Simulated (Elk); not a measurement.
An Elk run on Sn with settings drawn from a wide range, so not all are converged; totals and levels move with the basis, and no second program has checked them. The calculation used DFT, LDA (Perdew-Wang), all-electron APW+lo, Dirac cores, scalar-relativistic bands in Elk 11.2.3 with local patches. Elk's input is in atomic units.

Command: `OMP_NUM_THREADS=1 elk` The run took about 70 s on 1 thread of a shared machine.

```
tasks
  0
  110
  115
  10

xctype
  3

rgkmax
  5.5

gmaxvr
  12

lmaxapw
  9

lmaxo
  8

lmaxi
  3

nrmtscf
  2

nempty
  8

epspot
  1e-06

epsengy
  1e-05

maxscl
  100

swidth
  0.008

stype
  3

lradstp
  2

mixtype
  3

hmaxvr
  4

tforce
  .false.

sppath
  './'

avec
  -3.17449269088 3.66898278028 3.95656266383
  3.17449269088 -3.66898278028 3.95656266383
  3.17449269088 3.66898278028 -3.95656266383

atoms
  1
  'Sn.in'
  1
  0.000000000000 0.000000000000 0.000000000000   0.000 0.000 0.000

ngridk
  10 10 10

wplot
  120 100 1
  -0.55 0.3
```

Muffin-tin radii in the species files: Sn 2.08 bohr.

The cell is the one relaxed in the Materials Project (mp-1056308), not relaxed further here; entries there can be hypothetical. The listed cell was then made from it by scaling, straining or moving an atom.

No spin–orbit coupling, which matters for the heavy atoms here.

Problem. What does the run give?

Solution. It converged; total energy -6173.5568 Ha, charge error 0.0015 e; sphere charges Sn 46.68 e; gap none; Sn core levels 1s 28956.5, 2s 4366.8, 2p1/2 4080.9, 2p3/2 3850.6, 3s 838.1, 3p1/2 721.8, 3p3/2 679.8, 3d3/2 473.4, 3d5/2 464.7, 4s 128.7 eV below the Fermi level; 16 SCF iterations.
